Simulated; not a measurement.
## NbRu (P4/mmm): electronic heat capacity and spin susceptibility from the density of states

Level of theory: DFT PBE, scalar-relativistic, plane waves, PAW.

Settings: cutoff 420 eV, Γ-centred mesh 14×14×12 on the computed 2-atom cell, Gaussian smearing of 0.10 eV; no spin polarisation.

Relaxed cell: P4/mmm, a = 3.059 Å, b = 3.059 Å, c = 3.417 Å, α = 90.00°, β = 90.00°, γ = 90.00°, 2 atoms in the primitive cell. Whether it is the stable form of this composition wasn't checked.

The density of states at the Fermi level is 2.504 states/eV in the cell of 2 atoms (1 formula unit; both spins, tetrahedra on a 21×21×18 mesh).

Problem. What Sommerfeld coefficient and Pauli susceptibility does this give?

Solution. Per formula unit N(E_F) = 2.504 states/eV. γ = (π²/3) k_B² N(E_F) N_A = 2.357 mJ/(mol K²) per state/eV, so γ = 5.9 mJ/(mol K²), a mole of formula units. χ_P = μ_B² N(E_F) N_A = 3.23×10⁻⁵ emu/mol per state/eV gives 8.1×10⁻⁵ emu/mol. This is the bare band result: a measured γ of the same phase is as a rule larger by a factor 1 + λ from phonons and spin fluctuations, the spin part of χ is larger by the Stoner factor, and a measured χ also holds orbital and core terms. N(E_F) at one energy is sensitive to the mesh where the density of states has sharp peaks.

Time and hardware: the PBE single point behind this (2 atoms in its input) needed 24 s of wall time on one thread (processor not recorded). The program was a development build.
